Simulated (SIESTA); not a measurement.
Runs of SIESTA 5.4.2 on LiO. The structure is cubic, space group Pm-3m (No. 221). Conventional cell: a = 2.538 Å, b = 2.538 Å, c = 2.538 Å, α = 90.00°, β = 90.00°, γ = 90.00°. O (site symmetry m-3m) has 8 Li at 2.20 Å as nearest neighbours. Li (site symmetry m-3m) is surrounded by 8 O at 2.20 Å. The cell comes from a database or a generator and needn't be the stable form of this composition.

| potentials or basis | gap on the mesh (eV) | pressure (GPa) | relaxed volume (Å³/atom) |
| --- | --- | --- | --- |
| PseudoDojo 0.4 standard (PBE files), SZP (energy shift 0.003 Ry; radii capped at 9.5 bohr) | none | 0.1 | (a) |
| PseudoDojo 0.4 standard (PBE files), DZP (energy shift 0.003 Ry; two zetas on semicore shells) | none | -0.1 | 7.83 |
| PseudoDojo 0.4 standard (PBE files), TZDP (energy shift 0.003 Ry; two zetas on semicore shells) | none | 0.0 | 7.82 |
| PseudoDojo 0.4 standard (PBE files), DZDP (energy shift 0.003 Ry; two zetas on semicore shells) | none | 0.0 | 7.85 |
| PseudoDojo 0.4 standard (PBE files), TZP (energy shift 0.003 Ry; two zetas on semicore shells) | none | -0.1 | 7.82 |

Alike in all rows: task relaxation of cell and atoms; level PBE; no spin polarisation; cell relaxed; k mesh 7 × 7 × 7; smearing fermi-dirac 0.05 eV; grid cutoff 800 Ry; energy shift 0.003 Ry.

Problem. Estimate the missing entries.

Solution. (a) 7.87.

Caveats: the basis of atomic orbitals isn't converged, which shifts pressures, moduli and gaps; an odd number of electrons without spin polarisation forces a metal; a magnetic or distorted state may lie lower.

A gap of «none» marks a metal or a gap under the smearing width.

Run times: 5 timed runs behind this (PBE cell relaxation; inputs of 2 atoms) needed 1.8 to 4.4 min of wall time each (median 1.9 min), on one thread of Intel Xeon 6975P-C (Granite Rapids). Launch command: `siesta LiO.fdf > LiO.out 2>&1`. The hosts were shared with other jobs, which can slow a run.
